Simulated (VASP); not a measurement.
Runs of VASP 6.6.1 on Ta2PbSe4. The cell holds a slab with vacuum, 7 atoms: a = 3.440 Å, b = 3.440 Å, c = 27.903 Å, α = 90.00°, β = 90.00°, γ = 120.00°. 

```csv
task,level,cell,smearing,dipole correction,atoms held fixed (from 0),gap on the mesh (eV),largest force (eV/Å)
optical spectrum,revPBE+D2,"the (0 0 1) slab of TaPbSe2, cut from the database cell, not relaxed",tetrahedron,-,-,none,1.47
single point,PBE,"the (0 0 1) slab of TaPbSe2, cut from the database cell, not relaxed",fermi-dirac 0.05 eV,yes,-,none,1.65
work function,PBE,"the (0 0 1) slab of TaPbSe2, cut from the database cell, not relaxed",gaussian 0.05 eV,yes,-,none,(a)
relaxation of the atoms,PBE,"atoms relaxed from: the (0 0 1) slab of TaPbSe2, cut from the database cell, not relaxed",gaussian 0.05 eV,yes,"[0, 4, 1]",none,-
relaxation of the atoms,PBE+D3(BJ),"atoms relaxed from: the (0 0 1) slab of TaPbSe2, cut from the database cell, not relaxed",gaussian 0.05 eV,yes,"[0, 4, 1]",none,-
```

Alike in all rows: potentials or basis VASP PAW PBE potentials, release 64 (Se, Ta_pv, Pb_d); no spin polarisation; k mesh 9 × 9 × 1; cutoff (eV) 520.

Fill in the values left out.

(a) 1.66.

Caveats: atom-pairwise D2, TS and ULG terms overbind metals (some runs); the PAW data sets were made with another functional, which shifts forces and pressure a little (some runs); tetrahedron occupations give inexact forces and stress in metals (some runs).

A k mesh can miss the band edges, and the runs leave out spin-orbit coupling on Pb, Se, Ta.

A gap of «none» marks a metal or a gap under the smearing width.

Time and hardware: 5 timed runs behind this took 2.2 to 21 min of wall time each (median 2.6 min), on one MPI rank of Intel Xeon 6975P-C (Granite Rapids). For example: PBE single point, 2.4 min; PBE relaxation, 17 min; PBE+D3(BJ) relaxation, 21 min. Launch command: `mpirun -np 1 vasp_std > vasp.out`. This isn't a like-for-like benchmark. The hosts were shared with other jobs, which can slow a run.
